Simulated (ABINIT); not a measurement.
Here is an ABINIT 10.8.3 (patched build) calculation.

Contents of run.abi:

```
# Datasets: one volume each
ndtset 7
getwfk -1
scalecart1 3*0.9795861087
scalecart2 3*0.9864848297
scalecart3 3*0.9932883884
scalecart4 3*1.0000000000
scalecart5 3*1.0066227096
scalecart6 3*1.0131594038
scalecart7 3*1.0196128224

# Pseudopotentials
pp_dirpath "./"
pseudos "Co.LDA_PW-JTH.xml, Ti.LDA_PW-JTH.xml"

# Structure
acell 2.98611099 2.98611099 2.98611099 Angstrom
rprim
     1.0000000000     0.0000000000     0.0000000000
     0.0000000000     1.0000000000     0.0000000000
     0.0000000000     0.0000000000     1.0000000000
ntypat 2
znucl 27 22
natom 2
typat 1 2
xred
     0.5000000000     0.5000000000     0.5000000000
     0.0000000000     0.0000000000     0.0000000000

# Plane-wave basis
ecut 26.0
pawecutdg 48.0

# k points
kptopt 1
ngkpt 6 6 6
nshiftk 1
shiftk 0.0 0.0 0.0

# Exchange and correlation
ixc 7

# Bands and occupations
nband 20
occopt 3
tsmear 0.05 eV

# Spin
nsppol 2
spinat
     0.0000000000     0.0000000000     2.0000000000
     0.0000000000     0.0000000000     1.0000000000

# SCF cycle
nstep 100
tolvrs 1.0e-9

# Output
iomode 3
prtwf 1
prtden 0
prteig 0
prtebands 0
enunit 1
```

Potentials or basis: JTH PAW LDA v2.0.

The run is started by

```sh
$ abinit run.abi > log 2>&1
```

**Question.** Predict the equilibrium volume.

**Answer.** 12.28 Å³/atom (rough: see the caveat).

**Question.** What does it give for the bulk modulus?

**Answer.** 213 GPa (rough).

Energy against volume, from the lowest point:
```
volume (Å³/atom)  energy (meV/atom)
          12.515               0.00
          12.781               9.74
          13.047              25.71
          13.313              47.21
          13.580              73.65
          13.846             104.51
          14.112             139.31
```

Caveat: pressures at fixed basis lie under the slope of the energies; the minimum lies near or beyond the end of the volumes run.

Time and hardware: the LDA equation of state behind this (2 atoms in its input) took 3.1 min on one thread of AMD EPYC 7R13 (Zen 3). The host was shared with other jobs, which can slow a run.
